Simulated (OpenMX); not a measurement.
Crystal: CsBr.

```
Cs Br
1.0
     0.00000    3.66104    3.66104
     3.66104    0.00000    3.66104
     3.66104    3.66104    0.00000
Cs Br
1 1
Direct
  0.99649 0.00146 0.00411
  0.50050 0.49809 0.49898
```

The cell comes from a database or a generator and needn't be the stable form of this composition.

The cell isn't the ideal one: atoms moved at random, drawn with an rms of 0.05 Å.

Base run:

```yaml
Program: OpenMX 3.8.5
Functional: PBE
Potentials_or_basis: OpenMX 2013 PBE set, Cs12.0-s3p2d2, Br7.0-s3p2d2, grid cutoff 100 Ry
k_mesh: 7 × 7 × 7
Occupations: fermi-dirac, width 0.05 eV
Spin: no spin polarisation
```

Its results: band gap on the k mesh 4.34 eV, direct; pressure 0.5 GPa; largest force 0.031 eV/Å.

**Question.** The run is repeated on the same cell with these changes: potentials or basis from OpenMX 2013 PBE set, Cs12.0-s3p2d2, Br7.0-s3p2d2, grid cutoff 100 Ry to OpenMX 2013 PBE set, Cs12.0-s2p2d1, Br7.0-s3p2d1, grid cutoff 300 Ry. What comes out?

**Answer.** Band gap on the k mesh 4.23 eV, direct; pressure 0.2 GPa; largest force 0.032 eV/Å.

Caveats: spin-orbit coupling is left out, which moves the levels of the heavy elements; an odd mesh through Γ misses points on the zone boundary, where band edges often lie; the basis of atomic orbitals isn't converged, which shifts pressures, moduli and gaps; the real-space grid is coarse for these elements, which adds noise of up to some 20 meV/atom to energies and shifts forces, pressures and volumes (some runs).

Run times: of two timed runs behind this (PBE single point; inputs of 2 atoms), the shorter took 60 s of wall time and the longer 81 s, on one thread of Arm Neoverse V1. Launch command: `openmx CsBr.dat -nt 1 > CsBr.std`. The hosts were shared with other jobs, which can slow a run.
